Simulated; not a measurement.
Method: DFT PBE, scalar-relativistic, plane waves, PAW. Cutoff 420 eV, Γ-centred meshes of about 0.25 Å⁻¹ or finer for metals and 0.3 Å⁻¹ for insulators (2π included), Gaussian smearing. Collinear spin where magnetic atoms keep a moment.

Relaxed structures of Fe₂As, with energies over the first row. Coordination counts As atoms around Fe (those within 1.25 times the shortest such distance or 1.15 times the sum of covalent radii; a slash parts the counts of unlike sites).

```csv
#,form,sites,V (Å³/atom),coordination,ΔE (meV/atom),moments
1,"Cu2Sb type, P4/nmm","Fe 2a, 2c; As 2c",13.0,Fe 4/5,0,ferromagnetic moments up to 2.5 μB
2,P-3m1,Fe 2d; As 1a,12.5,Fe 3,173,ferromagnetic moments up to 1.8 μB
```

A further structure, relaxed alike (ferromagnetic moments up to 2.6 μB):

```cif
data_structure
_symmetry_space_group_name_H-M 'P4/nmm:1'
_symmetry_Int_Tables_number 129
_cell_length_a 2.9682
_cell_length_b 2.9682
_cell_length_c 9.9594
_cell_angle_alpha 90.000
_cell_angle_beta 90.000
_cell_angle_gamma 90.000
_cell_volume 87.75
loop_
_atom_site_label
_atom_site_type_symbol
_atom_site_symmetry_multiplicity
_atom_site_Wyckoff_symbol
_atom_site_fract_x
_atom_site_fract_y
_atom_site_fract_z
_atom_site_occupancy
Fe1 Fe 2 c 0.50000 0.00000 0.79396 1
Fe2 Fe 2 c 0.50000 0.00000 0.07049 1
As1 As 2 c 0.50000 0.00000 0.34021 1
```

**Question.** Where does it fall in the ranking, and at what energy?

**Answer.** It falls between rows 1 and 2, 27 meV/atom above row 1, with space group P4/nmm (No. 129) and 14.6 Å³/atom. Counting As atoms around Fe, this cell has Fe 1/4 and row 1 has Fe 4/5. Around Fe on its first site lie 4 As at 2.49 Å, 4 Fe at 2.50 Å, 1 Fe at 2.75 Å and 4 Fe at 2.97 Å; Fe on its second site is surrounded by 8 Fe at 2.50–2.53 Å, 1 As at 2.69 Å, 1 Fe at 2.75 Å and 4 Fe at 2.97 Å; As is surrounded by 4 Fe at 2.49 Å, 1 Fe at 2.69 Å and 4 As at 2.97 Å.

The k mesh leaves some 4 meV/atom of noise in the energy of each metallic cell. No dispersion correction is applied, so the spacing and binding between layers, chains or molecules are poorly described (P4/nmm at 14.6 Å³/atom), and this can change margins and order among such cells. Another magnetic order may lie lower. Cells relaxed within their symmetry can be saddle points. Row 1 has the structure into which a cell as deposited in COD relaxes.

Wall-clock times, where recorded: PBE cell relaxation (5 runs, 3 to 6 atoms), 2 to 8.8 min each on one thread; PBE phonon run, 15 min on 3 threads. They ran on Intel Xeon at 2.7 GHz. Launch command of the longest: `dft run input.yaml --threads 3 --pin off --max-ram 7680MiB --backend cpu --events-out ev --progress --plain --runs-dir out`. This isn't a like-for-like benchmark. The hosts were shared with other jobs. The program was a development build.
